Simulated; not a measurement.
## EuAl2Ga2

Level of theory: DFT, PBE, scalar-relativistic, collinear spin; plane waves to 420 eV with PAW datasets, 10×10×10 k-mesh, Gaussian smearing of 0.05 eV; PAW files: the program's generated set soft_2.

```xyz
5
Lattice="-2.1466 2.1466 5.5145 2.1466 -2.1466 5.5145 2.1466 2.1466 -5.5145" Properties=species:S:1:pos:R:3 pbc="T T T"
Al    0.0000    2.1466    2.7572
Al    2.1466    0.0000    2.7572
Eu    0.0000    0.0000    0.0000
Ga    0.0000    0.0000    6.7671
Ga    0.0000    0.0000    4.2618
```

The chain of runs began from a structure of the Materials Project database, expanded in volume; all values here are this work's own. Such entries can be computed or ordered models and not known phases.

Magnetic state: ferromagnetic, site spin moments Eu 6.78 μB.

Cell and atoms are those of this level's equilibrium.

The cell has space group I4/mmm (read at 0.01 Å). In it the stress is 0.00, 0.00, 0.03, 0.00, 0.00, 0.00 GPa and the largest force component 0.001 eV/Å. Each change below starts from this cell, without further relaxation. Stress is in GPa, positive in compression, in the order xx, yy, zz, yz, xz, xy; energies are counted from the cell above and are free energies with the smearing's entropy, which match forces and stress in a metal.

Q: What happens when atom 4 (Ga) is moved by 0.02 Å along x?

A: The energy changes by 0.9 meV per cell, and the force on it along the shift is -0.088 eV/Å (−F/u = 4.40 eV/Å²). Stress: 0.00, 0.00, 0.04, 0.00, 0.05, 0.00.
```
atom  Fx (eV/Å)     Fy      Fz
 Al1      0.078  0.000   0.002
 Al2     -0.009  0.000   0.000
 Eu3      0.029  0.000  -0.001
 Ga4     -0.088  0.000   0.000
 Ga5     -0.010  0.000  -0.001
```

Q: What happens when atom 1 (Al) is moved by 0.12 Å along z?

A: The energy changes by 40.3 meV per cell, and the force on it along the shift is -0.669 eV/Å (−F/u = 5.58 eV/Å²). Stress: -0.75, 1.07, 0.12, 0.00, 0.00, 0.00.
```tsv
atom	Fx (eV/Å)	Fy	Fz
Al1	0.000	0.000	-0.669
Al2	0.000	0.000	-0.037
Eu3	0.000	0.000	0.170
Ga4	0.000	0.000	0.254
Ga5	0.000	0.000	0.283
```
In a harmonic crystal the energy would rise by −½F·u = ½ × 5.58 × 0.12² eV = 40.1 meV, which matches.

Q: A single strain component, atoms carried along, gave the stress 2.28, 0.80, 0.86, 0.00, 0.00, 0.00. Which component, and about how large?

A: An engineering strain of -2 % in xx; the energy changes by 13.7 meV per cell.

Q: A single strain component, atoms carried along, gave the stress 0.39, 0.39, 1.24, 0.00, 0.00, 0.00. Which component, and about how large?

A: An engineering strain of -1 % in zz; the energy changes by 3.9 meV per cell.

Q: All atoms and the cell are disturbed at random:
```xyz
5
Lattice="-2.1425 2.1754 5.5025 2.2146 -2.0968 5.5000 2.0842 2.0386 -5.4719" Properties=species:S:1:pos:R:3 pbc="T T T"
Al    0.0837    2.1410    2.7633
Al    2.0271    0.0790    2.7612
Eu    0.1196    0.0167   -0.0427
Ga    0.0228   -0.0073    6.7912
Ga   -0.0247   -0.0336    4.2602
```
Give the energy change, the stress and the forces.

A: 261.6 meV per cell; stress 2.16, 3.71, 1.82, -1.69, -2.61, 1.35 GPa. Spin moments: Eu 6.71 μB.
| atom | Fx (eV/Å) | Fy | Fz |
| --- | --- | --- | --- |
| Al1 | -0.798 | -0.136 | 0.062 |
| Al2 | 0.704 | -0.841 | 0.337 |
| Eu3 | -0.639 | -0.325 | 0.148 |
| Ga4 | 0.831 | 0.865 | -0.658 |
| Ga5 | -0.097 | 0.438 | 0.111 |

Q: All atoms and the cell are disturbed at random:
```
CELL_PARAMETERS angstrom
-2.18183 2.15773 5.46533
2.11392 -2.13817 5.43129
2.20116 2.15750 -5.45772
ATOMIC_POSITIONS crystal
Al 0.74079 0.23648 0.51535
Al 0.26269 0.76306 0.50479
Eu 0.00319 0.02681 0.02271
Ga 0.67945 0.60914 0.04918
Ga 0.31388 0.36451 0.90796
```
Give the energy change, the stress and the forces.

A: 582.7 meV per cell; stress 4.23, 1.34, 2.46, 1.21, 0.70, -0.47 GPa. Spin moments: Eu 6.71 μB.
```tsv
atom	Fx (eV/Å)	Fy	Fz
Al1	-0.335	-1.103	0.937
Al2	-0.540	1.071	-0.188
Eu3	-0.615	0.036	-0.243
Ga4	0.681	-1.104	-1.152
Ga5	0.810	1.101	0.647
```

Without a U the 4f levels of Eu lie too near the Fermi level, so their share of the states there, and what hangs on it, is overstated. These numbers lack spin–orbit coupling. The run wasn't fully tested for a lower electronic state. Site moments are of spin, integrated over atomic spheres.

Cost: 7 timed runs behind this (inputs of 5 atoms) took 12 to 81 s of wall time each (median 32 s), on 4 threads of Intel Xeon 6975P-C (Granite Rapids). Launch command: `dft run input.yaml --threads 4 --pin off --max-ram 7168MiB --backend cpu --events-out ev --progress --plain --runs-dir out`. The hosts were shared, so the times are rough. The program was a development build.
